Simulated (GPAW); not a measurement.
HfTe2:

```
Hf Te
1.0
     3.99240    0.00000    0.00000
    -1.99620    3.45752    0.00000
     0.00000    0.00000    7.03236
Hf Te
1 2
Direct
  0.00000 0.00000 0.00000
  0.66667 0.33333 0.75270
  0.33333 0.66667 0.24730
```

The cell is a database's computed one.

```yaml
Program: GPAW 26.7.0
Task: relaxation of cell and atoms
Functional: PBE
Dispersion: D3(BJ)
Potentials_or_basis: GPAW PAW data sets (gpaw-data 1.2.1)
Cutoff: 600 eV
Basis: pw
k_mesh: 6 × 6 × 3
Occupations: fermi-dirac, width 0.05 eV
Spin: no spin polarisation
```

At the start: pressure -1.6 GPa; volume 32.36 Å³/atom.

Problem. How do energy, volume and symmetry change on relaxing?

Solution. Over 11 steps the energy falls by 32.9 meV/atom and the volume is 28.68 Å³/atom (-11.4 %); space group P-3m1 (No. 164, to 0.05 Å).

The path:
| step | energy change (eV) | largest force (eV/Å) | pressure (GPa) | volume (Å³) |
| --- | --- | --- | --- | --- |
| 1 | 0.0000 | 0.2259 | -1.57 | 97.07 |
| 2 | -0.0065 | 0.2372 | -1.43 | 96.63 |
| 3 | -0.0544 | 0.3182 | 0.91 | 89.98 |
| 4 | -0.0581 | 0.2573 | 0.49 | 90.46 |
| 5 | -0.0653 | 0.0628 | -0.38 | 90.75 |
| 6 | -0.0681 | 0.0277 | -0.63 | 90.31 |
| 7 | -0.0721 | 0.1135 | -0.78 | 89.39 |
| 8 | -0.0799 | 0.2086 | -0.83 | 87.62 |
| 9 | -0.0875 | 0.2721 | -0.55 | 85.49 |
| 10 | -0.0947 | 0.1674 | -0.33 | 85.68 |
| 11 | -0.0988 | 0.0008 | -0.01 | 86.03 |

Final structure:
```
CELL_PARAMETERS angstrom
3.88655 0.00000 0.00000
-1.94327 3.36585 0.00000
0.00000 0.00000 6.57666
ATOMIC_POSITIONS crystal
Hf 0.00000 0.00000 0.00000
Te 0.66667 0.33333 0.72782
Te 0.33333 0.66667 0.27218
```

Caveat: the real-space grid changes only in steps as the cell moves.

The PBE+D3(BJ) cell relaxation behind this (3 atoms in its input) took 4.2 min on one thread of Arm Neoverse V1. The host was shared with other jobs.
